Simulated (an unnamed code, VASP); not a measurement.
**H3OF: VASP beside the unnamed code**

```
CELL_PARAMETERS angstrom
5.89214 0.00000 0.00000
0.00000 4.17123 0.00000
0.00000 0.00000 6.10260
ATOMIC_POSITIONS crystal
H 0.80239 0.25000 0.54515
H 0.19761 0.75000 0.45485
H 0.30239 0.25000 0.95485
H 0.69761 0.75000 0.04515
H 0.10243 0.54693 0.23753
H 0.89757 0.04693 0.76247
H 0.60243 0.95307 0.26247
H 0.39757 0.45307 0.73753
H 0.60243 0.54693 0.26247
H 0.39757 0.04693 0.73753
H 0.10243 0.95307 0.23753
H 0.89757 0.45307 0.76247
O 0.58076 0.75000 0.16999
O 0.41924 0.25000 0.83001
O 0.08076 0.75000 0.33001
O 0.91924 0.25000 0.66999
F 0.63577 0.25000 0.37590
F 0.36423 0.75000 0.62410
F 0.13577 0.25000 0.12410
F 0.86423 0.75000 0.87590
```

The cell comes from a database or a generator and needn't be the stable form of this composition.

Alike in both runs: task electric field gradients; functional PBE; k mesh 4 × 6 × 4; occupations fermi-dirac, width 0.02 eV; no spin polarisation.

|  | VASP | unnamed code |
| --- | --- | --- |
| version | VASP 6.6.1 | unnamed code |
| potentials or method | VASP PAW PBE potentials, release 64 (H, O, F) | plane-wave PAW, scalar-relativistic |
| plane-wave cutoff (eV) | 520 | 420 |
| valence electrons in the cell | 64 | 64 |

VASP gave:

- gap on the k mesh at the Fermi level (eV): 6.97
- pressure (GPa): 3.7
- largest component of the traceless stress (GPa): 0.65
- rms of the force components (eV/Å): 0.177
- Vzz of the field gradient on the site that differs most (V/Å²): -117.5

Q: Which values does the unnamed code return?

A: gap on the k mesh at the Fermi level (eV): 6.99; pressure (GPa): 4.0; largest component of the traceless stress (GPa): 0.46; rms of the force components (eV/Å): 0.166; Vzz of the field gradient on the site that differs most (V/Å²): -119.9.

Atom by atom the forces differ by 0.028 eV/Å (rms over components). With one functional, cell and mesh, what is left measures potentials, basis and numerics.

A k mesh can miss the band edges. A hybrid or GW would open this gap; PBE tends to underestimate it.

Run times:

|  | VASP | unnamed code |
| --- | --- | --- |
| wall time | not given | 20 s |
| run on | 1 core | 1 thread |
| processor | Intel Xeon 6975P-C (Granite Rapids) | Intel Xeon Platinum 8259CL (Skylake/Cascade Lake) |
| launch command | `mpirun -np 1 vasp_std > vasp.out` | `dft run input.yaml --threads 1 --pin off --max-ram 2560MiB --backend cpu --events-out ev --progress --plain --runs-dir out` |

Each time is that of a single run on a host shared with other jobs, which can slow it. A run may also have computed things that aren't shown. The unnamed code was a development build.
